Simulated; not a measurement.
**Random displacements in SiO₂**

Computed with DFT r2SCAN, scalar-relativistic, plane waves, PAW. Settings: plane waves to 500 eV, k-mesh 6×6×6 (Γ-centred), Gaussian smearing 0.05 eV. No spin polarisation. Energies are free energies at this smearing, counted from the undisturbed cell; pressure is positive in compression.

Zero of the scan (relaxed at this level; this form isn't the usual structure):

```
Si O
1.0
    -2.47324    2.47324    3.65636
     2.47324   -2.47324    3.65636
     2.47324    2.47324   -3.65636
Si O
2 4
Direct
  0.00000 0.00000 0.00000
  0.75000 0.25000 0.50000
  0.97317 0.62500 0.84817
  0.37500 0.22317 0.34817
  0.77683 0.12500 0.15183
  0.87500 0.02683 0.65183
```

The atoms are displaced (Å, in the unstrained cell):

| atom | ux | uy | uz |
| --- | --- | --- | --- |
| Si1 | 0.173 | 0.064 | -0.173 |
| Si2 | -0.043 | 0.039 | 0.018 |
| O3 | 0.130 | -0.512 | -0.100 |
| O4 | -0.167 | 0.050 | 0.161 |
| O5 | -0.038 | 0.204 | -0.095 |
| O6 | -0.055 | 0.155 | 0.190 |

The cell is not strained.

Problem. What are the energy change, the stress and the forces?

Solution. ΔE = 744.5 meV/atom; stress (xx, yy, zz, yz, xz, xy; compression positive) (40.72, 8.00, 20.51, 10.48, -19.65, -6.02) GPa; gap on the mesh 4.96 eV.
```
atom Fx (eV/Å) Fy Fz
 Si1     -13.35   3.26  15.58
 Si2       4.14   4.82  -1.78
  O3      -2.49   2.85  -0.42
  O4       0.75  -6.52  -7.65
  O5       8.18  -4.75  -4.36
  O6       2.77   0.35  -1.36
```

Cost: 1 run of about 0.78 core-minutes, on AMD EPYC 7R43 (Zen 3) (shared hosts).